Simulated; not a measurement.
SrSi: convergence with n extra bands

The system is SrSi.

```
Sr Si
1.0
     2.41500   -5.66500    0.00000
     2.41500    5.66500    0.00000
     0.00000    0.00000    4.04000
Sr Si
2 2
Direct
  0.36000 0.64000 0.25000
  0.64000 0.36000 0.75000
  0.06600 0.93400 0.25000
  0.93400 0.06600 0.75000
```

- Program: an electronic-structure code
- Task: convergence study
- Functional: PBE0
- Potentials or basis: built-in PAW
- Cutoff: 420 eV (not typed: the program's choice for these potentials)
- k mesh: 3 × 3 × 4
- Occupations: gaussian, width 0.1 eV
- Spin: no spin polarisation

These are the settings of the first run; the series varies n extra bands, with any setting tied to it.

Hardware: 2 threads of Arm Neoverse V1, with other jobs on the host.

```
n extra bands  energy less the tightest run, at zero smearing (meV/atom)  SCF cycles  CPU time (s)  peak memory (GiB)
            1                                                       0.00          36            88                1.1
            2                                                       0.00          27            52                1.1
            4                                                       0.00          27            54                1.1
            8                                                       0.00          26            55                1.1
           16                                                       0.00          26            58                1.1
           32                                                       0.00          26            66                1.1
```

Against the tightest run, the energy stays within 1 meV/atom from 1 on. The tightest run that finished is the yardstick and may itself not be fully converged.

Caveat, for the tightest run too: the k mesh is coarse (spacing up to 0.47 Å⁻¹), so the values aren't converged, least of all with exact exchange.
